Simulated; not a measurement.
# Pressure against volume: SnAs

```yaml
crystal:
  lattice:
    - [0.00000, 2.84050, 2.84050]
    - [2.84050, 0.00000, 2.84050]
    - [2.84050, 2.84050, 0.00000]
  atoms:
    - { symbol: Sn, position: [0.00000, 0.00000, 0.00000] }
    - { symbol: As, position: [0.50000, 0.50000, 0.50000] }
```

The cell is COD entry 9008723, as deposited and not checked against the literature; nothing was relaxed. It differs from other determinations.

Spin–orbit coupling is left out, though it moves levels of the heavy atoms by tenths of an eV or more.

Levels of theory: DFT, PBE, all-electron LAPW, scalar-relativistic; DFT, PBE, PAW with the program's default frozen-core files, scalar-relativistic.

For LAPW: a Γ-centred 11×11×11 k mesh, Fermi–Dirac smearing of 0.05 eV, basis error target 0.5 meV/atom, no spin polarisation. PAW takes a cutoff of 420 eV at this cell. The runs share mesh, smearing and spin set-up. Plane-wave (PAW) pressures include the program's estimate of the Pulay term.

The cell above is scaled evenly, with fractional coordinates and shape held.

```json
{"V/V(cell)": "0.9500", "V (Å³/atom)": "21.772", "P, LAPW (GPa)": "9.67", "P, PAW (GPa)": "9.68", "free energy over the lowest listed, PAW (meV/atom)": "70.8"}
{"V/V(cell)": "0.9750", "V (Å³/atom)": "22.345", "P, LAPW (GPa)": "7.04", "P, PAW (GPa)": "7.05", "free energy over the lowest listed, PAW (meV/atom)": "41.0"}
{"V/V(cell)": "1.0000", "V (Å³/atom)": "22.918", "P, LAPW (GPa)": "4.75", "P, PAW (GPa)": "4.76", "free energy over the lowest listed, PAW (meV/atom)": "20.0"}
{"V/V(cell)": "1.0250", "V (Å³/atom)": "23.491", "P, LAPW (GPa)": "2.76", "P, PAW (GPa)": "2.76", "free energy over the lowest listed, PAW (meV/atom)": "6.7"}
{"V/V(cell)": "1.0500", "V (Å³/atom)": "24.064", "P, LAPW (GPa)": "1.01", "P, PAW (GPa)": "1.01", "free energy over the lowest listed, PAW (meV/atom)": "0.0"}
```

Time and hardware: 10 timed runs behind this (inputs of 2 atoms) took 4.5 to 22 s of wall time each (median 15 s), on one thread (processor not recorded). Launch command: `dft run input.yaml --threads 1 --pin off --max-ram 2048MiB --backend cpu --events-out ev --progress --plain --runs-dir out`. The program was a development build.
